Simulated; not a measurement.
## Bi on a Si site in Si

Computed with DFT LDA, scalar-relativistic, plane waves, PAW. Settings: 420 eV cutoff, 3×3×3 k-mesh, Gaussian smearing of 0.02 eV, collinear spin in charge 0 alone.

Host crystal, relaxed:

```cif
data_structure
_symmetry_space_group_name_H-M 'P 1'
_symmetry_Int_Tables_number 1
_cell_length_a 3.8198
_cell_length_b 3.8198
_cell_length_c 3.8198
_cell_angle_alpha 60.000
_cell_angle_beta 60.000
_cell_angle_gamma 60.000
_cell_volume 39.41
loop_
_atom_site_label
_atom_site_type_symbol
_atom_site_fract_x
_atom_site_fract_y
_atom_site_fract_z
_atom_site_occupancy
Si1 Si 0.75000 0.75000 0.75000 1
Si2 Si 0.50000 0.50000 0.50000 1
```

Supercell of 32 atoms, rows in host cell vectors: 1 1 -3; -3 1 1; 1 1 1. Atoms relax at the host's cell from a start displaced at random by 0.06 Å near the defect, so other minima may exist. The cell is small, so energies carry finite-size errors of tenths of an eV. The host's Kohn–Sham gap is 0.44 eV.

Spin-orbit coupling is left out, which matters for the bands and energies of heavy elements. Starting moments were lost in some runs.

Defect: Bi on a Si site, charge +1.

Command:

```bash
dft run input.yaml --threads 4 --pin off --max-ram 8192MiB --backend cpu --events-out ev --progress --plain --runs-dir out
```

The input:

```yaml
crystal:
  lattice:
    - [-5.401942276, -5.401942276, 5.401942276]
    - [5.401942276, -5.401942276, -5.401942276]
    - [5.401942276, 5.401942276, 5.401942276]
  atoms:
    - { symbol: Bi, position: [0.2546701837, 0.7547778395, 0.7545816929] }
    - { symbol: Si, position: [-0.0018557903, 0.7508109081, 0.0051862818] }
    - { symbol: Si, position: [0.5050357726, 0.4986183261, 0.75042792] }
    - { symbol: Si, position: [0.2502281204, 0.4986331084, 0.0051854647] }
    - { symbol: Si, position: [-0.0045671929, 0.4959501255, 0.2435316549] }
    - { symbol: Si, position: [0.750335468, 0.7508805903, 0.2504604547] }
    - { symbol: Si, position: [0.5050567834, 0.7508071577, 0.4982677998] }
    - { symbol: Si, position: [-0.0018635221, 0.005540482, 0.7504327224] }
    - { symbol: Si, position: [0.750337295, 0.2508428078, 0.7504980582] }
    - { symbol: Si, position: [0.5023877884, 0.2577490783, 0.0025291055] }
    - { symbol: Si, position: [0.2503643289, 0.2508601834, 0.2504783631] }
    - { symbol: Si, position: [-0.0045517731, 0.2439148241, 0.495595445] }
    - { symbol: Si, position: [0.7433390449, 0.4959724305, 0.4956016941] }
    - { symbol: Si, position: [0.7571698382, 0.0028733971, 0.0025026867] }
    - { symbol: Si, position: [0.5023764345, 0.0028885741, 0.2573769559] }
    - { symbol: Si, position: [0.2502298807, 0.0055548389, 0.4982665248] }
    - { symbol: Si, position: [0.2490912911, 0.7509681824, 0.4702618887] }
    - { symbol: Si, position: [-0.0323309509, 0.7466407656, 0.7449747856] }
    - { symbol: Si, position: [0.4971270193, 0.4990847159, 0.4987185115] }
    - { symbol: Si, position: [0.2517810822, 0.4739514281, 0.7515959874] }
    - { symbol: Si, position: [-0.0014756129, 0.4990804498, -0.0026780073] }
    - { symbol: Si, position: [0.748838739, 0.7507581594, 0.0021724443] }
    - { symbol: Si, position: [0.5020336138, 0.7507397961, 0.2489575317] }
    - { symbol: Si, position: [-0.0014765722, -0.0023088142, 0.4987100841] }
    - { symbol: Si, position: [0.7516603867, 0.2521916516, 0.503624508] }
    - { symbol: Si, position: [0.5020335592, 0.2493193213, 0.7503751543] }
    - { symbol: Si, position: [0.2502372934, 0.2493529485, 0.0021810032] }
    - { symbol: Si, position: [0.003455227, 0.2521445358, 0.2517802885] }
    - { symbol: Si, position: [0.7516620198, 0.504012725, 0.2518291883] }
    - { symbol: Si, position: [0.7488502788, 0.0025607045, 0.7503989169] }
    - { symbol: Si, position: [0.5309662852, 0.0355192854, 0.0349455068] }
    - { symbol: Si, position: [0.2502394055, 0.0025677983, 0.2489947332] }
  host:
    lattice:
      - [0.0, 2.700971138, 2.700971138]
      - [2.700971138, 0.0, 2.700971138]
      - [2.700971138, 2.700971138, 0.0]
    atoms:
      - { symbol: Si, position: [0.75, 0.75, 0.75] }
      - { symbol: Si, position: [0.5, 0.5, 0.5] }
total_charge: 1
basis:
  ecutwfc: 420
  xc_grid: 2
kpoints:
  mp_grid: { grid: [3, 3, 3], shift: [0.0, 0.0, 0.0] }
hamiltonian:
  xc: lda
scf:
  occupations: { method: gaussian, width: 0.02 }
output:
  forces: true
  stress: false
  eigenvalues: true
  charged_corrections:
    defect_position: [0.25, 0.75, 0.75]
    epsilon: [[13.2637, 0.0, 0.0], [0.0, 13.2637, 0.0], [0.0, 0.0, 13.2637]]
  write_density: true
  write_potential: true
  elf: true
  volumetric_format: npy
relax:
  adjacent_minimum: "off"
  f_tol: 0.025
  max_steps: 45
```

From the output:

```
Warning: RAYON_NUM_THREADS=4 ignored (pool sized by the plan → 4); use --threads N
Crystal: 32 atoms, lattice volume = 630.536 Å³
Basis set: ecut = 420 eV, 12215 PW (Γ), exchange–correlation on 128×128×128 points (8 copies of the dense FFT grid, shifted against one another)
Bands: 101, of which v1, the nominal top of the filled ones, is band 69 counted from 1 (68 counted from 0)
Symmetry: 1 space group operations
Space group: P1 (ITA 1), of the structure as read, at distance tolerance 8.6e-5 Å
k-points: 14 of 27 (time reversal used)
relax step   1: F+E_penalty+E_count = -30959.54512726 eV  Δ(F+E_penalty+E_count) = +0.000e0 eV  max|allowed force component| = 5.877e-1 eV/Å  Δτ_max = 0.0000 Å
relax step   2: F+E_penalty+E_count = -30959.58025893 eV  Δ(F+E_penalty+E_count) = -3.513e-2 eV  max|allowed force component| = 3.021e-1 eV/Å  Δτ_max = 0.0637 Å
relax step   3: F+E_penalty+E_count = -30959.59022262 eV  Δ(F+E_penalty+E_count) = -9.964e-3 eV  max|allowed force component| = 8.302e-3 eV/Å  Δτ_max = 0.0232 Å
relax step   4: F+E_penalty+E_count = -30959.59022274 eV  Δ(F+E_penalty+E_count) = -1.185e-7 eV  max|allowed force component| = 8.296e-3 eV/Å  Δτ_max = 0.0000 Å
SCF converged after 3 iterations
Free energy (F): -30959.590223 eV
E sigma→0 (E₀):  -30959.590223 eV
Fermi energy:    6.694299 eV
```

The relaxation gained 0.05 eV in 4 steps. The run took 2.6 min on 4 threads of Intel(R) Xeon(R) Processor @ 2.10GHz (Emerald Rapids), with other jobs on the host, peak memory 1.9 GiB.